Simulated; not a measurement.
Debugging an equation of state with a fit of Al2O3, space group R3m (Python API).

The script, `al2o3.py`:
```python
'''Equation of state of Al2O3.'''

import dft
import numpy as np
from scipy.optimize import curve_fit

vectors0 = np.array([
    [1.50084325, 0.86651225, 5.76671378],
    [-1.50084325, 0.86651225, 5.76671378],
    [0.0, -1.73302451, 5.76671378],
])
sites = [
    ('Al', [0.80706128, 0.80706128, 0.80706128]),
    ('Al', [0.30673961, 0.30673961, 0.30673961]),
    ('O', [0.97182741, 0.97182741, 0.97182741]),
    ('O', [0.41787587, 0.41787587, 0.41787587]),
    ('O', [0.19349481, 0.19349481, 0.19349481]),
]


def make_crystal(cell):
    crystal = dft.Crystal(lattice=dft.Lattice.of(cell))
    for symbol, position in sites:
        crystal = crystal.atom(symbol, position)
    return crystal

def vinet(v, e0, v0, b0, b1):
    eta = (v / v0) ** (1 / 3)
    return e0 + 2 * b0 * v0 / (b1 - 1) ** 2 * (2 - (5 + 3 * b1 * (eta - 1) - 3 * eta) * np.exp(-1.5 * (b1 - 1) * (eta - 1)))

# uniform scaling of the cell
volumes, energies, pressures = [], [], []
for scale in np.linspace(0.94, 1.06, 7):
    cell = vectors0 * scale ** (1 / 3)
    base = (
        make_crystal(cell).calculation()
        .functional('PBEsol')
        .basis(550)
        .occupations('fermi_dirac', width=0.01)
        .kpoints(8, 8, 8)
        .stress()
    )
    report = base.run(threads=1).report
    volumes.append(abs(np.linalg.det(cell)) / len(sites))
    energies.append(report['total_energy'] / len(sites))
    pressures.append(np.trace(report['stress_gpa']) / 3)
    print(f'V = {volumes[-1]:8.4f} A^3/atom  F = {energies[-1]:.5f} eV/atom  P = {pressures[-1]:8.3f} GPa')

guess = (min(energies), volumes[int(np.argmin(energies))], 0.5, 4.5)
(e0, v0, b0, b1), _ = curve_fit(vinet, np.array(volumes), np.array(energies), p0=guess, maxfev=20000)
print(f'Vinet fit: V0 = {v0:.4f} A^3/atom, B0 = {160.21766 * b0:.1f} GPa, B1 = {b1:.2f}')
print('largest residual', round(1000 * float(np.abs(vinet(np.array(volumes), e0, v0, b0, b1) - energies).max()), 3), 'meV/atom')
```

```console
$ python al2o3.py
Traceback (most recent call last):
  File "al2o3.py", line 45, in <module>
    energies.append(report['total_energy'] / len(sites))
                    ~~~~~~^^^^^^^^^^^^^^^^
KeyError: 'total_energy'
$ echo $?
1
```

Find the fault and give the corrected script.

The fault: the report has no such key (the free energy stands under free_energy_ev). The correction:

```diff
--- before
+++ after
@@ -44,3 +44,3 @@
     volumes.append(abs(np.linalg.det(cell)) / len(sites))
-    energies.append(report['total_energy'] / len(sites))
+    energies.append(report['free_energy_ev'] / len(sites))
     pressures.append(np.trace(report['stress_gpa']) / 3)
```

The mended script runs so:

```console
$ python al2o3.py
V =   8.4596 A^3/atom  F = -547.74488 eV/atom  P =   18.894 GPa
V =   8.6395 A^3/atom  F = -547.76268 eV/atom  P =   12.895 GPa
V =   8.8195 A^3/atom  F = -547.77406 eV/atom  P =    7.462 GPa
V =   8.9995 A^3/atom  F = -547.77964 eV/atom  P =    2.542 GPa
V =   9.1795 A^3/atom  F = -547.77995 eV/atom  P =   -1.916 GPa
V =   9.3595 A^3/atom  F = -547.77549 eV/atom  P =   -5.956 GPa
V =   9.5395 A^3/atom  F = -547.76671 eV/atom  P =   -9.616 GPa
Vinet fit: V0 = 9.1000 A^3/atom, B0 = 224.1 GPa, B1 = 3.99
largest residual 0.002 meV/atom
```

Caveats:
- Absolute energies stand on the zero of these potentials, so only differences at equal settings mean something.
- Shape and fractional positions are held along the curve, so the bulk modulus is an upper value where they are free to relax.
- Pressure is positive in compression.
- This cell is a computed structure, which may not be the phase found in nature.
- Wall time of the script: 41 s on 1 thread of Arm Neoverse V2, with other jobs on the host, peak memory 0.48 GiB.
